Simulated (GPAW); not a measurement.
Runs of GPAW 26.7.0 on CaO. Symmetry: Fm-3m, No. 225, cubic system. Conventional cell: a = 4.807 Å, b = 4.807 Å, c = 4.807 Å, α = 90.00°, β = 90.00°, γ = 90.00°. Ca (site symmetry m-3m) has 6 O at 2.40 Å as nearest neighbours. O (site symmetry m-3m) is surrounded by 6 Ca at 2.40 Å. The cell is a database's computed one.

| task | level | cell | optimizer | fmax | max steps | convergence | gap on the mesh (eV) | pressure (GPa) | relaxed volume (Å³/atom) |
| --- | --- | --- | --- | --- | --- | --- | --- | --- | --- |
| relaxation of cell and atoms | PBEsol+D3(BJ) | relaxed | BFGS | 0.02 eV/Å | 60 | density=1e-05 forces=0.0001 | 3.57 | 0.0 | 13.25 |
| relaxation of cell and atoms | PBEsol+D3(BJ)+ATM | relaxed | BFGS | 0.02 eV/Å | 60 | density=1e-05 forces=0.0001 | 3.57 | 0.2 | 13.27 |
| relaxation of cell and atoms | PBEsol+D4 | relaxed | BFGS | 0.02 eV/Å | 60 | density=1e-05 forces=0.0001 | 3.58 | 0.1 | 13.47 |
| single point | PBEsol | as given | - | - | - | - | 3.59 | -2.1 | - |
| relaxation of cell and atoms | PBEsol | relaxed | BFGS | 0.02 eV/Å | 60 | density=1e-05 forces=0.0001 | 3.58 | 0.0 | (a) |
| single point | PBEsol | atoms moved at random, drawn with an rms of 0.05 Å | - | - | - | - | 3.60 | -2.0 | - |
| relaxation of cell and atoms | PBEsol+D3 | relaxed | BFGS | 0.02 eV/Å | 60 | density=1e-05 forces=0.0001 | 3.58 | 0.2 | (b) |

Alike in all rows: potentials or basis PAW data sets generated in the run's folder for this functional, pw; no spin polarisation; k mesh 10 × 10 × 10; cutoff (eV) 800; smearing fermi-dirac 0.05 eV.

**Question.** Fill in the values left out.

**Answer.** (a) 13.62; (b) 13.36.

Caveats: the real-space grid changes only in steps as the cell moves (some runs).

A k mesh can miss the band edges.

Cost: 7 timed runs behind this (inputs of 2 atoms) took 13 s to 1.8 min of wall time each (median 52 s), on one thread of Arm Neoverse V2 or Intel Xeon 6975P-C (Granite Rapids). Among them: PBEsol cell relaxation, 48 s; PBEsol+D3 cell relaxation, 49 s; PBEsol single point (2 runs), 13 s to 1.8 min each; PBEsol+D3(BJ) cell relaxation, 64 s; PBEsol+D4 cell relaxation, 1.7 min. Each time covers all that its run computed. The hosts were shared, so the times are rough.
